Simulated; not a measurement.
# NaErS2 (R-3m): band structure with revPBE

Aim: the band structure of NaErS2 with revPBE.

Everything below comes from runs of the program. Logs are shortened: lines on timing, memory, paths and dates and some standing lists are left out, and cuts for length are marked.

## (1) The crystal as given

The structure is trigonal, space group R-3m (No. 166). Conventional cell: a = 3.933 Å, b = 3.933 Å, c = 19.800 Å, α = 90.00°, β = 90.00°, γ = 120.00°. Around Er (site symmetry -3m) lie 6 S at 2.72 Å. S (site symmetry 3m) is surrounded by 3 Er at 2.72 Å and 3 Na at 2.90 Å. Na (site symmetry -3m) has 6 S at 2.90 Å as nearest neighbours.

## (2) Band structure, revPBE, collinear spin, ferromagnetic start

Input file input.yaml:

```yaml
crystal:
  lattice:
    - [1.96655, 1.1353881719, 6.6001]
    - [-1.96655, 1.1353881719, 6.6001]
    - [0.0, -2.2707763437, 6.6001]
  atoms:
    - { symbol: Er, position: [0.0, 0.0, 0.0], spin: 3.0 }
    - { symbol: S, position: [0.74259, 0.74259, 0.74259] }
    - { symbol: S, position: [0.25741, 0.25741, 0.25741] }
    - { symbol: Na, position: [0.5, 0.5, 0.5] }
hamiltonian:
  xc: revpbe
  pseudopotentials: { kind: paw }
magnetization:
  spin_polarized: true
kpoints:
  mp_grid: { grid: [8, 8, 8] }
  band_path:
    path:
      - [[0.0, 0.0, 0.0], [0.5, 0.0, 0.0], [0.5, 0.1863952745, -0.1863952745]]
      - [[0.8136047255, 0.5, 0.1863952745], [0.5, 0.5, 0.5], [0.0, 0.0, 0.0], [0.3431976373, 0.0, -0.3431976373]]
      - [[0.6568023627, 0.3431976373, 0.0], [0.5, 0.5, 0.0], [0.6568023627, 0.6568023627, 0.1863952745], [0.5, 0.5, 0.5]]
      - [[0.5, 0.0, 0.0], [0.8136047255, 0.3431976373, 0.3431976373]]
    npoints: 14
scf:
  occupations: { method: fermi_dirac, width: 0.05 }
  n_extra_bands: 10
output:
  forces: true
  stress: true
  eigenvalues: true
  fatbands: true
```

Potentials or basis: built-in PAW.

Run with:

```bash
$ dft run input.yaml --threads 2 --pin off --max-ram 5632MiB --backend cpu --events-out ev --progress --plain --runs-dir out
```

Standard output:

```text
Warning: where this run starts from atoms, the 4f shell of Er (site 0, from 0) starts with a moment of 2.52 μB, by Hund's first rule and in the place of the 3.00 μB that the deck gives it, the electrons of either spin spread evenly over its orbitals. The first iterations hold it so, then one of them chooses the order of the orbitals in the run's own bands; that SCF has its whole band count from the start. To start from spheres of the given moment, with no order chosen, type scf.initial_density.shell_occupations: []
Warning: RAYON_NUM_THREADS=2 ignored (pool sized by the plan → 2); use --threads N
basis.fft_grid_basis auto: the FFT boxes are laid along the combinations [[1, 0, -1], [0, 1, -1], [0, 0, 1]] of the cell's own vectors, 3.933, 3.933 and 6.980 Å long. The dense box has 27×27×48 points. Along the cell's own vectors, as sized, it would have 48×48×48, 3.16 times as many. Of the 12 symmetry operations that the crystal satisfies within crystal.symmetry.tolerance (time reversal apart; of a slab, those that keep its plane) the dense box along the cell's own vectors carries 12, and the one as laid loses 8 of those. basis.fft_grid_basis: typed keeps the cell's own vectors: state it where this run's energies or levels are differenced outside the engine with another run's, or held beside a run that keeps those vectors.
Er: projections on atomic orbitals take those of the free atom [Kr 4d10] 4f12 5s2 5p6 5d0 6s2, of charge +0.00 (hamiltonian.pseudopotentials.projection_atoms); the dataset's partial waves leave at most 1.3e-4 of an orbital's norm unspanned inside its sphere
scf.n_extra_bands = 10 over 22 filled bands (N_el = 43.0): the run solves 32 bands
Engine: dft, x86_64-unknown-linux-gnu
Pseudopotentials: kind: paw
Pseudopotential: Er, paw, valence charge 22, recommended cutoff 420 eV (normal), Er.paw
Pseudopotential: S, paw, valence charge 6, recommended cutoff 420 eV (normal), S.paw
Pseudopotential: Na, paw, valence charge 9, recommended cutoff 420 eV (normal), Na.paw
Functional definition: revPBE
  parameter kappa = 1.245
  parameter beta = 0.06672455060314922
  exchange = pbe_x(kappa = kappa, mu = beta*pi^2/3)
  correlation = pbe_c(beta = beta)
Crystal: 4 atoms, lattice volume = 88.420 Å³
Basis set: ecut = 420 eV, 1739 PW (Γ), FFT grids on a1−a3, a2−a3, a3, exchange–correlation on 54×54×96 points (8 copies of the dense FFT grid, shifted against one another)
Bands: 32, of which v1, the nominal top of the filled ones, is band 22 counted from 1 (21 counted from 0)
Symmetry: 12 space group operations
Space group: R-3m (ITA 166), of the structure as read, at distance tolerance 4.5e-5 Å
Magnetic group: BNS 166.97 (UNI 1327), of the structure as read, at distance tolerance 4.5e-5 Å
k-points: 65 of 512
Non-local potential: Er, projectors of the file, l = 0: 3, l = 1: 2, l = 2: 2, l = 3: 3
Non-local potential: S, projectors of the file, l = 0: 2, l = 1: 2, l = 2: 2
Non-local potential: Na, projectors of the file, l = 0: 3, l = 1: 2, l = 2: 1
PAW form: soft (Blöchl's): semilocal exchange-correlation on the pseudo side does not see the compensation charge
PAW frozen core: Er, regenerated for the run's functional, and the local potential with it (the file was generated under x = pbe(κ = 0.804, μ = 0.2195149727645171), c = pbe(β = 0.06672455060314922))
PAW frozen core: S, regenerated for the run's functional, and the local potential with it (the file was generated under x = pbe(κ = 0.804, μ = 0.2195149727645171), c = pbe(β = 0.06672455060314922))
PAW frozen core: Na, regenerated for the run's functional, and the local potential with it (the file was generated under x = pbe(κ = 0.804, μ = 0.2195149727645171), c = pbe(β = 0.06672455060314922))
PAW one-centre angular grid: Er, 590 points (default); XC on 64 Gauss nodes
PAW one-centre angular grid: S, 110 points (default); XC on 64 Gauss nodes
[... 47 lines left out ...]
Mixer restart at iter 9: flushing history
SCF iter  10: F=—  HF=-15400.448913 eV  |F-HF|=—  |Δ(HF+E_count)|=   3.94e-1  Δρ=1.64e-2 (↑1.11e-2 ↓1.64e-2)  dr2=4.62e-1  dr2_m=7.10e-3  M=2.939 μB ∫|m|=2.947 μB  β_m=0.59  ethr=1.15e-5  ⟨swp⟩=4.4  Hψ=35248  notcnv=0  defer=764  recentre
SCF iter  11: F=—  HF=-15399.945612 eV  |F-HF|=—  |Δ(HF+E_count)|=   5.03e-1  Δρ=2.89e-3 (↑4.11e-4 ↓2.89e-3)  dr2=1.22e-2  dr2_m=1.40e-3  M=2.987 μB ∫|m|=2.995 μB  β_m=0.79  ethr=1.15e-5  ⟨swp⟩=6.2  Hψ=38732  notcnv=0  defer=761
SCF iter  12: F=—  HF=-15399.948915 eV  |F-HF|=—  |Δ(HF+E_count)|=   3.30e-3  Δρ=1.09e-3 (↑1.09e-3 ↓2.84e-4)  dr2=5.91e-4  dr2_m=3.38e-4  M=2.992 μB ∫|m|=3.000 μB  β_m=0.70  ethr=1.15e-5  ⟨swp⟩=2.8  Hψ=21247  notcnv=0  defer=757
SCF iter  13: F=—  HF=-15399.948890 eV  |F-HF|=—  |Δ(HF+E_count)|=   2.47e-5  Δρ=2.21e-4 (↑2.21e-4 ↓1.46e-4)  dr2=1.02e-4  dr2_m=1.91e-5  M=2.990 μB ∫|m|=2.997 μB  β_m=0.85  ethr=1.37e-6  ⟨swp⟩=2.0  Hψ=14737  notcnv=0  defer=757
SCF iter  14: F=—  HF=-15399.949012 eV  |F-HF|=—  |Δ(HF+E_count)|=   1.22e-4  Δρ=9.34e-5 (↑6.93e-5 ↓9.34e-5)  dr2=2.15e-5  dr2_m=2.27e-7  M=2.988 μB ∫|m|=2.996 μB  β_m=0.93  ethr=2.36e-7  ⟨swp⟩=2.0  Hψ=15360  notcnv=0  defer=757
SCF iter  15: F=—  HF=-15399.949013 eV  |F-HF|=—  |Δ(HF+E_count)|=   1.80e-6  Δρ=4.59e-5 (↑2.00e-5 ↓4.59e-5)  dr2=2.90e-6  dr2_m=7.11e-7  M=2.988 μB ∫|m|=2.996 μB  β_m=0.93  ethr=4.99e-8  ⟨swp⟩=2.0  Hψ=15800  notcnv=0  defer=757
SCF iter  16: F=—  HF=-15400.862443 eV  |F-HF|=—  |Δ(HF+E_count)|=         —  Δρ=1.57e-2 (↑1.62e-4 ↓1.57e-2)  dr2=2.73e-2  dr2_m=5.01e-2  M=2.996 μB ∫|m|=3.011 μB  β_m=1.00  ethr=6.73e-9  ⟨swp⟩=2.0  Hψ=15820  notcnv=0  defer=757
Mixer restart at iter 16: flushing history
SCF iter  17: F=—  HF=-15399.817451 eV  |F-HF|=—  |Δ(HF+E_count)|=    1.04e0  Δρ=1.37e-3 (↑6.67e-4 ↓1.37e-3)  dr2=1.81e-3  dr2_m=3.52e-4  M=2.995 μB ∫|m|=3.009 μB  β_m=0.93  ethr=1.16e-4  ⟨swp⟩=2.8  Hψ=17681  notcnv=0  defer=757
SCF iter  18: F=—  HF=-15399.818735 eV  |F-HF|=—  |Δ(HF+E_count)|=   1.28e-3  Δρ=4.52e-4 (↑4.52e-4 ↓4.17e-4)  dr2=3.08e-4  dr2_m=2.09e-5  M=2.995 μB ∫|m|=3.010 μB  β_m=0.91  ethr=4.21e-6  ⟨swp⟩=2.1  Hψ=18559  notcnv=0  defer=756
SCF iter  19: F=—  HF=-15399.819035 eV  |F-HF|=—  |Δ(HF+E_count)|=         —  Δρ=8.94e-4 (↑4.19e-4 ↓8.94e-4)  dr2=1.42e-3  dr2_m=5.14e-5  M=2.994 μB ∫|m|=3.008 μB  ethr=7.16e-7  ⟨swp⟩=3.0  Hψ=19802  notcnv=0  defer=755
Mixer restart at iter 19: flushing history
SCF iter  20: F=—  HF=-15399.949018 eV  |F-HF|=—  |Δ(HF+E_count)|=         —  Δρ=3.80e-5 (↑6.90e-6 ↓3.80e-5)  dr2=2.21e-6  dr2_m=2.90e-7  M=2.988 μB ∫|m|=2.996 μB  β_m=0.91  ethr=6.73e-9  ⟨swp⟩=4.2  Hψ=28566  notcnv=0  defer=710
SCF iter  21: F=—  HF=-15399.949018 eV  |F-HF|=—  |Δ(HF+E_count)|=   5.89e-7  Δρ=7.18e-6 (↑6.95e-6 ↓7.18e-6)  dr2=3.93e-7  dr2_m=3.44e-9  M=2.988 μB ∫|m|=2.996 μB  β_m=0.94  ethr=5.15e-9  ⟨swp⟩=2.1  Hψ=15250  notcnv=0  defer=707
SCF iter  22: F=—  HF=-15399.949019 eV  |F-HF|=—  |Δ(HF+E_count)|=   4.08e-7  Δρ=2.27e-5 (↑1.33e-5 ↓2.27e-5)  dr2=1.22e-6  dr2_m=2.05e-8  M=2.988 μB ∫|m|=2.996 μB  β_m=0.67  ethr=9.15e-10  ⟨swp⟩=3.0  Hψ=17762  notcnv=0  defer=714  recentre
SCF iter  23: F=—  HF=-15399.949018 eV  |F-HF|=—  |Δ(HF+E_count)|=   7.49e-7  Δρ=3.40e-6 (↑2.73e-6 ↓3.40e-6)  dr2=1.25e-7  dr2_m=7.87e-10  M=2.988 μB ∫|m|=2.996 μB  β_m=0.83  ethr=9.15e-10  ⟨swp⟩=2.8  Hψ=16727  notcnv=0  defer=709
SCF iter  24: F=—  HF=-15399.949018 eV  |F-HF|=—  |Δ(HF+E_count)|=   2.41e-9  Δρ=4.21e-6 (↑1.08e-6 ↓4.21e-6)  dr2=2.85e-8  dr2_m=2.94e-9  M=2.988 μB ∫|m|=2.996 μB  β_m=0.92  ethr=2.92e-10  ⟨swp⟩=2.1  Hψ=12825  notcnv=0  defer=709
SCF iter  25: F=-15399.949018 eV  HF=-15399.949018 eV  |F-HF|=7.70e-8  |Δ(HF+E_count)|=   2.41e-8  Δρ=7.58e-6 (↑7.07e-7 ↓7.58e-6)  dr2=5.77e-8  dr2_m=1.17e-8  M=2.988 μB ∫|m|=2.996 μB  ethr=6.63e-11  ⟨swp⟩=8.3  Hψ=47054  notcnv=0
SCF 2 converged in 25 iterations: F = -15399.949018 eV  dr2 = 5.77e-8
NSCF: frozen V_eff on 130 k-points
SCF converged after 25 iterations
Magnetization: 2.9883 μB (22.9941 up, 20.0059 down)
Absolute magnetization: 2.9908 μB (∫|ρ↑−ρ↓|, with the PAW one-centre terms)
Spin contamination: 0.0055 ħ² per cell (⟨S²⟩ above its minimum at these occupations)
Per-site moments (μB) at R_I (Å): [(2.8112692626765172, 1.123360308295046), (0.05765347321113787, 1.1233603082950465), (0.05765347321113803, 1.123360308295046), (0.002131411735184086, 1.1944506160679078)]
Free energy (F): -15399.949018 eV
Harris-Foulkes:  -15399.949018 eV  (|F-HF|=7.70e-8)
Internal energy: -15399.945226 eV  (E = F + TS)
E sigma→0 (E₀):  -15399.947122 eV
Entropy (-TS):   -0.003791 eV (-0.948 meV/atom)
Fermi energy:    7.011982 eV
--- Per-component energies (eV) ---
  E_band       = -258.443974
  E_kinetic    = 721.314831
  E_local      = -6879.609206  (includes V_loc(G=0)·N_el)
  E_nonlocal   = 822.978429
  E_hartree    = 2851.288086
  E_xc         = -435.551989
  E_vxc        = -461.014267  (∫ρ·V_xc dr)
  E_paw        = -8596.296099  (= ΣΔE_a)
  E_vpaw       = -164.667723  (= ΣTr[D̂ρ^β])
  E_aug_tail   = -0.000031  (compensation charges beyond the density's cutoff)
  E_ewald      = -3883.891720
  E_core_change = -0.177528  (= ΣΔE_core)
  E_smearing   = -0.003791  (= −TS)
  E_closure    = 0.000000  (closes the sum)
  Σ components = -15399.949018   (vs F -15399.949018, Δ=0.00e0)
--- Forces (eV/Å), atoms counted from 1 ---
  atom   1  Er     0.00000000     0.00000000     0.00000000
  atom   2  S      0.00000000     0.03414405     0.03452670
  atom   3  S      0.00000000    -0.03414405    -0.03452670
  atom   4  Na     0.00000000     0.00000000     0.00000000
  max |Σ_I F_I| component: 6.94e-18 eV/Å
--- Stress (GPa, compression-positive) ---
        2.945771       0.000000       0.000000
        0.000000       3.336873       0.206888
        0.000000       0.207155       2.760907
  P = ⅓ Tr σ = 3.0145 GPa (30.145 kbar)
--- Band table (eV; the first three rows and the last of 300) ---
  k-point 0 ↑: bands = ["-43.6805", "-42.2586", "-16.1777", "-16.0577", "-16.0263", "-15.4712", "-15.4706", "-15.4689", "-4.8750", "-3.8811", "3.4154", "3.5370", "3.5930", "3.6434", "4.4843", "4.5034", "4.5678", "4.5832", "5.2618", "5.2695", "6.8085", "6.9533", "6.9873", "10.8528", "10.8599", "11.0706", "11.2231", "12.5215", "13.1479", "13.1562", "16.0099", "16.0122"]
  k-point 1 ↑: bands = ["-43.6804", "-42.2576", "-16.1701", "-16.0642", "-16.0579", "-15.4735", "-15.4708", "-15.4695", "-4.7528", "-3.9027", "3.5361", "3.5677", "3.5949", "3.6796", "4.4721", "4.4979", "4.5573", "4.5826", "5.0491", "5.3187", "6.3223", "6.7583", "6.8234", "10.6820", "11.1971", "11.3423", "11.7562", "12.4681", "13.1411", "13.8080", "15.5572", "16.2539"]
  k-point 2 ↑: bands = ["-43.6802", "-42.2553", "-16.1538", "-16.1305", "-16.0799", "-15.4803", "-15.4711", "-15.4700", "-4.4556", "-3.9402", "3.5372", "3.6000", "3.6608", "3.9958", "4.4135", "4.4871", "4.5471", "4.6023", "4.7569", "5.2460", "5.3975", "6.4191", "6.5391", "10.3011", "11.7777", "11.9324", "12.4812", "13.2967", "13.4595", "14.0209", "15.4691", "16.1223"]
  k-point 149 ↓: bands = ["-43.6800", "-41.0051", "-15.4734", "-15.4700", "-15.4685", "-15.3293", "-15.1782", "-15.1437", "-4.6469", "-3.9849", "4.3365", "5.0871", "5.4087", "5.4110", "5.7315", "5.7851", "5.8527", "6.0528", "6.5777", "6.8192", "7.4067", "7.6065", "7.7309", "11.0799", "11.1298", "11.1391", "12.8243", "13.4623", "13.4636", "13.4838", "14.0195", "16.2641"]
```

Run time: 67 s. Hardware: 2 threads of Intel Xeon 6975P-C (Granite Rapids), shared host; peak memory 1 GiB.

What came out:

- Free energy: -15399.9490 eV
- Pressure: 3.0 GPa
- Band gap on the k mesh: 0.26 eV, indirect (least direct gap 0.50 eV)
- Band gap along the path: 0.26 eV, indirect (least direct gap 0.51 eV)
- Net moment: 2.99 μB per cell
- Absolute moment: 2.99 μB per cell
- Site moments: Er +2.81; S +0.06; Na +0.00 μB

Stress tensor (GPa, compression positive):
```
2.95 0.00 0.00
0.00 3.34 0.21
0.00 0.21 2.76
```

Levels at the corners of the path, in eV from the valence-band top:
Spin up:
| point | band 20 | band 21 | band 22 | band 23 | band 24 | band 25 | band 26 | band 27 |
| --- | --- | --- | --- | --- | --- | --- | --- | --- |
| Γ | -1.72 | -0.18 | -0.03 | 0.00 | 3.87 | 3.87 | 4.08 | 4.24 |
| L | -2.02 | -1.67 | -1.21 | -0.72 | 2.90 | 5.74 | 6.01 | 6.26 |
| B1 | -2.20 | -1.77 | -1.37 | -1.09 | 4.09 | 4.54 | 5.25 | 6.21 |
| B | -2.20 | -1.77 | -1.37 | -1.09 | 4.09 | 4.54 | 5.25 | 6.21 |
| Z | -1.66 | -1.44 | -0.14 | -0.11 | 3.89 | 3.92 | 3.92 | 5.74 |
| Γ | -1.72 | -0.18 | -0.03 | 0.00 | 3.87 | 3.87 | 4.08 | 4.24 |
| X | -2.26 | -1.70 | -1.42 | -1.15 | 4.13 | 4.87 | 4.92 | 6.13 |
| Q | -2.31 | -1.73 | -1.42 | -1.12 | 4.12 | 4.88 | 4.91 | 6.13 |
| F | -1.59 | -1.45 | -0.89 | -0.89 | 2.41 | 5.33 | 5.35 | 6.05 |
| P1 | -1.61 | -1.52 | -0.94 | -0.86 | 2.51 | 5.36 | 5.56 | 6.02 |
| Z | -1.66 | -1.44 | -0.14 | -0.11 | 3.89 | 3.92 | 3.92 | 5.74 |
| L | -2.02 | -1.67 | -1.21 | -0.72 | 2.90 | 5.74 | 6.01 | 6.26 |
| P | -1.60 | -1.51 | -0.99 | -0.81 | 2.50 | 5.35 | 5.56 | 6.03 |
Spin down:
| point | band 17 | band 18 | band 19 | band 20 | band 21 | band 22 | band 23 | band 24 |
| --- | --- | --- | --- | --- | --- | --- | --- | --- |
| Γ | -1.13 | -0.53 | -0.36 | -0.07 | 0.52 | 0.79 | 0.81 | 4.08 |
| L | -1.05 | -1.04 | -0.94 | -0.39 | 0.29 | 0.30 | 0.41 | 3.08 |
| B1 | -1.04 | -0.99 | -0.95 | -0.80 | 0.27 | 0.31 | 0.35 | 4.30 |
| B | -1.04 | -0.99 | -0.95 | -0.80 | 0.27 | 0.31 | 0.35 | 4.30 |
| Z | -1.13 | -0.93 | -0.41 | -0.17 | 0.42 | 0.62 | 0.74 | 4.09 |
| Γ | -1.13 | -0.53 | -0.36 | -0.07 | 0.52 | 0.79 | 0.81 | 4.08 |
| X | -1.03 | -1.00 | -0.94 | -0.90 | 0.27 | 0.31 | 0.36 | 4.32 |
| Q | -1.05 | -0.99 | -0.97 | -0.78 | 0.27 | 0.31 | 0.34 | 4.33 |
| F | -1.08 | -0.98 | -0.84 | -0.52 | 0.27 | 0.31 | 0.49 | 2.56 |
| P1 | -1.08 | -0.98 | -0.83 | -0.55 | 0.27 | 0.31 | 0.49 | 2.66 |
| Z | -1.13 | -0.93 | -0.41 | -0.17 | 0.42 | 0.62 | 0.74 | 4.09 |
| L | -1.05 | -1.04 | -0.94 | -0.39 | 0.29 | 0.30 | 0.41 | 3.08 |
| P | -1.04 | -1.03 | -0.87 | -0.45 | 0.29 | 0.31 | 0.46 | 2.67 |

Caveat: the magnetic or orbital state may not be the lowest; spin-orbit coupling is left out, which moves the levels of the heavy elements; without U or exact exchange the f levels are misplaced, which can close gaps and shift moments and volumes; the PAW data sets come from PBE, with cores solved anew for the run's functional, which leaves a small shift of forces and pressure.
